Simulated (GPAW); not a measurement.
# MgAl2C2 (P-3m1) in GPAW: notebook, part 2 of 2

GPAW 26.7.0. Earlier steps stand in the parts before.

## Step 3: Band structure, revPBE

run.py

```python
from ase import Atoms
from ase.dft.bandgap import bandgap
from ase.io import write
from ase.units import GPa
from gpaw import GPAW, PW

atoms = Atoms(['Al', 'Al', 'Mg', 'C', 'C'],
              cell=[[3.377, 0.0, 0.0],
                    [-1.6885, 2.9245677886, 0.0],
                    [0.0, 0.0, 5.817]],
              scaled_positions=[[0.6666666667, 0.3333333333, 0.6227],
                                [0.3333333333, 0.6666666667, 0.3773],
                                [0.0, 0.0, 0.0],
                                [0.6666666667, 0.3333333333, 0.2654],
                                [0.3333333333, 0.6666666667, 0.7346]],
              pbc=True)

calc = GPAW(mode=PW(800),
            xc='revPBE',
            kpts={'size': (7, 7, 4), 'gamma': True},
            occupations={'name': 'fermi-dirac', 'width': 0.05},
            nbands=24,
            convergence={'density': 1e-05, 'energy': 1e-05},
            maxiter=150,
            txt='gpaw.txt')
atoms.calc = calc
energy = atoms.get_potential_energy()
forces = atoms.get_forces()
stress = atoms.get_stress()
calc.write('gs.gpw')
write('result.traj', atoms)
print(f'Energy: {energy:.6f} eV')
print('Forces (eV/A):')
print(forces.round(4))
print('Stress (GPa):', (stress / GPa).round(3))
print('Fermi level:', round(calc.get_fermi_level(), 4), 'eV')
print(f'Gap: {bandgap(calc)[0]:.4f} eV, direct: {bandgap(calc, direct=True)[0]:.4f} eV')

path = atoms.cell.bandpath('GMKGALHA,LM,KH', npoints=100, eps=1e-4)
bs_calc = calc.fixed_density(kpts=path, symmetry='off', nbands=37,
                             convergence={'bands': 'CBM+6.0', 'eigenstates': 1e-6}, txt='bands.txt')
bs = bs_calc.band_structure()
bs.write('bs.json')
print(f'Gap on the path: {bandgap(bs_calc)[0]:.4f} eV')
```

Potentials or basis: the program's PAW data sets (release 1.2.1) made for this functional, pw.

Launch:

```
$ OMP_NUM_THREADS=1 python run.py
```

gpaw.txt:

```text
__  _  _
 | _ |_)|_||  |
 |__||  | ||/\| - 26.7.0

Input parameters:
  mode=PW(ecut=800.0),
  convergence={'density': 1e-05, 'energy': 1e-05},
  kpts=MonkhorstPack(size=(7, 7, 4), gamma=True),
  maxiter=150,
  nbands=24,
  occupations=Occupations(name='fermi-dirac', width=0.05),
  xc=XC(name='revPBE')

Diagonalizing LCAO Hamiltonian
Converting LCAO to pw mode

         C
            Al
         Al

            C

       Mg

Atoms  # Å, Bohr magnetons
|   | symbol |         x |        y |        z |    initial magnetic moments |
|---|--------|-----------|----------|----------|-----------------------------|
| 0 |     Al |  1.688500 | 0.974856 | 3.622246 | ( 0.0000,  0.0000,  0.0000) |
| 1 |     Al | -0.000000 | 1.949712 | 2.194754 | ( 0.0000,  0.0000,  0.0000) |
| 2 |     Mg |  0.000000 | 0.000000 | 0.000000 | ( 0.0000,  0.0000,  0.0000) |
| 3 |      C |  1.688500 | 0.974856 | 1.543832 | ( 0.0000,  0.0000,  0.0000) |
| 4 |      C | -0.000000 | 1.949712 | 4.273168 | ( 0.0000,  0.0000,  0.0000) |

Unit cell  # Å
| periodic |         x |        y |        z |  lengths |     angles |
|----------|-----------|----------|----------|----------|------------|
|      yes |  3.377000 | 0.000000 | 0.000000 | 3.377000 |  90.000000 |
|      yes | -1.688500 | 2.924568 | 0.000000 | 3.377000 |  90.000000 |
|      yes |  0.000000 | 0.000000 | 5.817000 | 5.817000 | 120.000000 |

Number of symmetries: 12
Symmetry operations  # r_c * U_cc + t_c -> r_c
|    | kind |            matrix            |
|----|------|------------------------------|
|  0 |  σ   |  1, 1, 0,  0,-1, 0,  0, 0, 1 |
|  1 |  S6  |  1, 1, 0, -1, 0, 0,  0, 0,-1 |
|  2 |  E   |  1, 0, 0,  0, 1, 0,  0, 0, 1 |
|  3 |  C2  |  1, 0, 0, -1,-1, 0,  0, 0,-1 |
|  4 |  C2  |  0, 1, 0,  1, 0, 0,  0, 0,-1 |
|  5 |  C3  |  0, 1, 0, -1,-1, 0,  0, 0, 1 |
|  6 |  S6  |  0,-1, 0,  1, 1, 0,  0, 0,-1 |
|  7 |  σ   |  0,-1, 0, -1, 0, 0,  0, 0, 1 |
|  8 |  σ   | -1, 0, 0,  1, 1, 0,  0, 0, 1 |
|  9 |  i   | -1, 0, 0,  0,-1, 0,  0, 0,-1 |
| 10 |  C3  | -1,-1, 0,  1, 0, 0,  0, 0, 1 |
| 11 |  C2  | -1,-1, 0,  0, 1, 0,  0, 0,-1 |

BZ-sampling:
  Number of BZ points: 196
  Number of IBZ points: 28

  Monkhorst-Pack size: [7, 7, 4]
  Monkhorst-Pack shift: [0.0, 0.0, 0.125]

K-points  # in reciprocal-cell coordinates
|     |                                coordinates |     weight |
|-----|--------------------------------------------|------------|
|   0 | (  0.00000000,   0.00000000,   0.00000000) | 0.00510204 |
|   1 | (  0.00000000,   0.00000000,   0.25000000) | 0.01020408 |
|   2 | (  0.00000000,   0.00000000,   0.50000000) | 0.00510204 |
|   3 | (  0.14285714,   0.00000000,  -0.25000000) | 0.03061224 |
|   4 | (  0.14285714,   0.00000000,   0.00000000) | 0.03061224 |
|   5 | (  0.14285714,   0.00000000,   0.25000000) | 0.03061224 |
[... 106 lines left out ...]
  PPCG
  Converge bands: occupied
  niter=2

density mixing:
  MSR1-Mixer
  Pratt-step length: 0.05
  Maximum mixing coefficient: 0.75
  Old densities: 10
  SVD Regularization: 0.005
  Good broyden scale: 1.0
  Trust region scale: 1.0
  Backstep threshold: 4.0
  History deletion threshold: 6.0
  Fourier metric: weight=20.0, sigma=0.015

occupation numbers:
  Fermi-Dirac:
    width: 0.0500  # eV

poisson solver:
  ecut: 6400.0  # eV

xc functional:
  name: revPBE with 2 nearest neighbor stencil

convergence criteria:
- Maximum integral of absolute [dens]ity change: 1e-05 electrons / valence electron
- Maximum [total energy] change in last 3 cyles: 1e-05 eV / valence electron
- Maximum integral of absolute [eigenst]ate change: 4e-08 eV^2 / valence electron
maximum number of iterations: 150

SCF iterations
|iter     | |      energy | eigst |  dens |
|---------|-|-------------|-------|-------|
|iter:   1| |  -29.077120 | +0.29 |       |
|iter:   2| |  -28.274075 | -1.73 | -0.73 |
|iter:   3| |  -25.853939 | -0.94 | -0.78 |
|iter:   4| |  -25.878377 | -2.43 | -1.43 |
|iter:   5| |  -25.891623 | -2.85 | -1.74 |
|iter:   6| |  -25.888163 | -3.75 | -2.19 |
|iter:   7| |  -25.888207 | -5.58 | -3.06 |
|iter:   8| |  -25.888217c| -6.45 | -3.47 |
|iter:   9| |  -25.888217c| -7.64c| -4.30 |
|iter:  10| |  -25.888217c| -7.97c| -5.10c|

Converged in 10 steps
Energy contributions relative to reference atoms: (reference = -20721.237334)

Energy contributions:
  Kinetic:          32.613777
  Coulomb:         -23.165543
  Zero:              0.004003
  External:          0.000000
  Xc:              -35.340454
  Entropy:          -0.000000
  Spinorbit:         0.000000
  ----------------------------
  Free energy:     -25.888217
  Extrapolated:    -25.888217

dipole moment: (-2.414085, -4.181318, -8.316692)  # |e|*Ang

Fermi level: 7.888
Eigenvalues  # (at kpt = [0.000, 0.000, 0.000])
| band index |      eig [eV] | occ [0-2] |
|------------|---------------|-----------|
|          0 |       -68.269 |     2.000 |
|        ... |               |           |
|          4 |        -6.364 |     2.000 |
|          5 |        -3.634 |     2.000 |
|          6 |         0.624 |     2.000 |
|          7 |         6.087 |     2.000 |
|          8 |         6.087 |     2.000 |
|          9 |         6.557 |     2.000 |
[... 8 lines left out ...]
|         18 |        14.939 |     0.000 |
|         19 |        15.750 |     0.000 |
|        ... |               |           |
|         23 |        18.959 |     0.000 |

Gap: 1.656 eV
Transition (v -> c):
  (s=0, k=0, n=11, [0.00, 0.00, 0.00]) -> (s=0, k=18, n=12, [0.43, 0.00, -0.25])
Direct/indirect transitions are different
Direct gap: 2.565 eV
Transition at: (s=0, k=18, n=11, [0.43, 0.00, -0.25])

Forces  # eV/Ang
|        x |        y |        z |
|----------|----------|----------|
|  0.00000 |  0.00000 |  3.12345 |  # Al   0
| -0.00000 | -0.00000 | -3.12345 |  # Al   1
| -0.00000 |  0.00000 |  0.00000 |  # Mg   2
|  0.00000 | -0.00000 |  0.63857 |  # C    3
| -0.00000 |  0.00000 | -0.63857 |  # C    4

Stress tensor  # eV/Ang^3
|         x |         y |         z |
|-----------|-----------|-----------|
| -0.043309 |  0.000000 |  0.000000 |
|  0.000000 | -0.043309 |  0.000000 |
|  0.000000 |  0.000000 | -0.025898 |

# Writing to gs.gpw (mode='')
```

stdout:

```text
Energy: -25.888217 eV
Forces (eV/A):
[[ 0.      0.      3.1235]
 [-0.     -0.     -3.1235]
 [-0.      0.      0.    ]
 [ 0.     -0.      0.6386]
 [-0.      0.     -0.6386]]
Stress (GPa): [-6.939 -6.939 -4.149  0.     0.     0.   ]
Fermi level: 7.8876 eV
Gap: 1.6556 eV, direct: 2.5651 eV
Gap on the path: 1.6030 eV
```

Wall time 1.7 min (1 thread of AMD EPYC 7R43 (Zen 3), shared host); peak memory 0.51 GiB.

Results:

| Quantity | Value |
| --- | --- |
| Free energy | -25.8882 eV |
| Pressure | 6.0 GPa |
| Largest force | 3.123 eV/Å |
| Band gap on the k mesh | 1.66 eV, indirect (least direct gap 2.57 eV) |
| Band gap along the path | 1.60 eV, indirect (least direct gap 2.61 eV) |

Forces in eV/Å, atoms in the order of the input:
```
Al   0.000  0.000  3.123
Al   0.000  0.000 -3.123
Mg   0.000  0.000  0.000
C    0.000  0.000  0.639
C    0.000  0.000 -0.639
```

Levels at the corners of the path, in eV from the valence-band top:
```
point  band 10  band 11  band 12  band 13  band 14  band 15
    Γ    -0.52     0.00     0.00     3.35     4.67     6.66
    M    -2.53    -2.22    -0.79     1.86     4.74     4.77
    K    -3.05    -2.64    -2.64     2.16     6.28     6.28
    Γ    -0.52     0.00     0.00     3.35     4.67     6.66
    A    -0.84    -0.19    -0.19     4.38     5.37     6.53
    L    -1.96    -1.68    -1.13     1.69     3.85     4.46
    H    -3.76    -1.21    -1.21     3.76     3.76     3.81
    A    -0.84    -0.19    -0.19     4.38     5.37     6.53
    L    -1.96    -1.68    -1.13     1.69     3.85     4.46
    M    -2.53    -2.22    -0.79     1.86     4.74     4.77
    K    -3.05    -2.64    -2.64     2.16     6.28     6.28
    H    -3.76    -1.21    -1.21     3.76     3.76     3.81
```

Caveat: forces of over 1 eV/Å show positions far from the minimum, so gaps and moduli don't describe the material at rest.

## Step 4: Band structure, BLYP

Edit run.py of step 3 so:

```diff
@@ -3,4 +3,7 @@
 from ase.io import write
-from ase.units import GPa
-from gpaw import GPAW, PW
+from ase.units import Bohr, GPa
+from gpaw import GPAW, PW, setup_paths
+from gpaw.elf import elf_from_dft_calculation
+
+setup_paths.insert(0, '.')
 
@@ -18,3 +21,3 @@
 calc = GPAW(mode=PW(800),
-            xc='revPBE',
+            xc='BLYP',
             kpts={'size': (7, 7, 4), 'gamma': True},
@@ -23,2 +26,3 @@
             convergence={'density': 1e-05, 'energy': 1e-05},
+            eigensolver='davidson',
             maxiter=150,
@@ -38,2 +42,7 @@
 
+# fields on the real-space grid
+write('density.cube', atoms, data=calc.get_pseudo_density() * Bohr**3)
+write('potential.cube', atoms, data=calc.get_electrostatic_potential())
+write('elf.cube', atoms, data=elf_from_dft_calculation(calc).data)
+
 path = atoms.cell.bandpath('GMKGALHA,LM,KH', npoints=100, eps=1e-4)
```

Potentials or basis: PAW data sets generated in the run's folder for this functional, pw.

Launch:

```
$ gpaw-setup -f BLYP Al C Mg
$ OMP_NUM_THREADS=1 python run.py
```

Wall time 1.8 min (1 thread of AMD EPYC 7R43 (Zen 3), shared host); peak memory 0.5 GiB.

The run converged. Its results:

```
Free energy             : -23.8999 eV
Pressure                : 5.2 GPa
Largest force           : 3.155 eV/Å
Band gap on the k mesh  : 1.95 eV, indirect (least direct gap 2.84 eV)
Band gap along the path : 1.89 eV, indirect (least direct gap 2.87 eV)
```

Forces in eV/Å, atoms in the order of the input:
```
Al   0.000  0.000  3.155
Al   0.000  0.000 -3.155
Mg   0.000  0.000  0.000
C    0.000  0.000  0.900
C    0.000  0.000 -0.900
```

Stress tensor (GPa, compression positive):
```
6.25 0.00 0.00
0.00 6.25 0.00
0.00 0.00 3.08
```

Levels at the corners of the path, in eV from the valence-band top:
| point | band 10 | band 11 | band 12 | band 13 | band 14 | band 15 |
| --- | --- | --- | --- | --- | --- | --- |
| Γ | -0.50 | 0.00 | 0.00 | 3.55 | 4.82 | 6.81 |
| M | -2.47 | -2.15 | -0.77 | 2.14 | 4.72 | 4.96 |
| K | -2.94 | -2.54 | -2.54 | 2.31 | 6.45 | 6.45 |
| Γ | -0.50 | 0.00 | 0.00 | 3.55 | 4.82 | 6.81 |
| A | -0.83 | -0.18 | -0.18 | 4.63 | 5.47 | 6.70 |
| L | -1.90 | -1.61 | -1.10 | 1.97 | 3.89 | 4.70 |
| H | -3.66 | -1.18 | -1.18 | 3.97 | 3.97 | 4.01 |
| A | -0.83 | -0.18 | -0.18 | 4.63 | 5.47 | 6.70 |
| L | -1.90 | -1.61 | -1.10 | 1.97 | 3.89 | 4.70 |
| M | -2.47 | -2.15 | -0.77 | 2.14 | 4.72 | 4.96 |
| K | -2.94 | -2.54 | -2.54 | 2.31 | 6.45 | 6.45 |
| H | -3.66 | -1.18 | -1.18 | 3.97 | 3.97 | 4.01 |

Caveat: forces of over 1 eV/Å show positions far from the minimum, so gaps and moduli don't describe the material at rest.

## Step 5: The runs side by side

```csv
level,potentials or basis,eigensolver,gap on the mesh (eV),pressure (GPa),largest force (eV/Å)
RPBE,"the program's PAW data sets (release 1.2.1) made for this functional, pw",-,1.66,6.7,3.13
revPBE,"the program's PAW data sets (release 1.2.1) made for this functional, pw",-,1.66,6.0,3.12
BLYP,"PAW data sets generated in the run's folder for this functional, pw",davidson,1.95,5.2,3.15
```

Alike in all rows: task band structure; no spin polarisation; cell as given; k mesh 7 × 7 × 4; cutoff (eV) 800; smearing fermi-dirac 0.05 eV.

Caveats: forces of over 1 eV/Å show positions far from the minimum, so gaps and moduli don't describe the material at rest.

Absolute energies hang on the potentials; compare differences alone.
